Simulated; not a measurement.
Density of states of SrPd5 (P6/mmm, a = 5.414 Å, b = 5.414 Å, c = 4.385 Å, α = 90.00°, β = 90.00°, γ = 120.00°), in states per eV and primitive cell, averaged over bins of 0.4 eV. Theory: DFT r2SCAN, scalar-relativistic, plane waves, PAW.

Settings: cutoff 500 eV, Γ-centred mesh 12×12×8 on the computed 6-atom cell, Gaussian smearing of 0.10 eV; no spin polarisation.

The cell is relaxed at this level. The states (both spins) are summed by tetrahedra on a 18×18×12 mesh at the self-consistent density. Energies are bin centres; the table starts no lower than −8 eV and ends at 6 eV, or lower where the solved bands end.

It is a metal at this level.

```csv
E − E_F (eV),total,Pd 4d,Sr 5s,Pd 4s,Pd 4p
-6.35,0.23,0.10,0.11,0.01,0.00
-5.95,0.60,0.30,0.22,0.02,0.00
-5.55,1.20,0.74,0.23,0.02,0.00
-5.15,2.74,2.17,0.16,0.02,0.00
-4.75,4.54,3.82,0.27,0.03,0.01
-4.35,6.69,5.97,0.32,0.04,0.01
-3.95,13.32,12.57,0.31,0.03,0.02
-3.55,13.50,12.61,0.45,0.02,0.02
-3.15,9.86,9.00,0.37,0.01,0.02
-2.75,11.41,10.52,0.26,0.01,0.03
-2.35,11.64,10.63,0.14,0.00,0.02
-1.95,9.72,8.97,0.10,0.01,0.01
-1.55,12.25,11.51,0.04,0.00,0.01
-1.15,16.41,15.68,0.08,0.01,0.01
-0.75,8.78,7.90,0.08,0.01,0.01
-0.35,5.22,4.38,0.09,0.00,0.00
0.05,5.90,4.92,0.14,0.00,0.00
0.45,1.27,0.49,0.11,0.00,0.00
0.85,1.50,0.32,0.16,0.00,0.00
1.25,1.48,0.24,0.19,0.01,0.00
1.65,1.42,0.18,0.15,0.01,0.00
2.05,1.84,0.19,0.12,0.00,0.00
2.45,2.25,0.19,0.06,0.00,0.00
2.85,3.25,0.24,0.03,0.00,0.00
3.25,3.41,0.19,0.03,0.00,0.00
3.65,2.60,0.12,0.01,0.00,0.00
4.05,1.76,0.07,0.01,0.00,0.00
4.45,2.44,0.08,0.01,0.00,0.00
4.85,2.37,0.06,0.01,0.00,0.00
5.25,1.35,0.03,0.00,0.00,0.00
5.65,2.14,0.04,0.01,0.00,0.00
```

The columns after the total are the main Löwdin projections on the occupied valence shells of the potentials; 1 other is left out. The rest of the total lies in those, in shells that are empty in the free atom, which aren't projected, and between the atoms.

Cost: 1 run of about 3.4 core-minutes, on Intel Xeon Platinum 8488C (Sapphire Rapids) (shared hosts).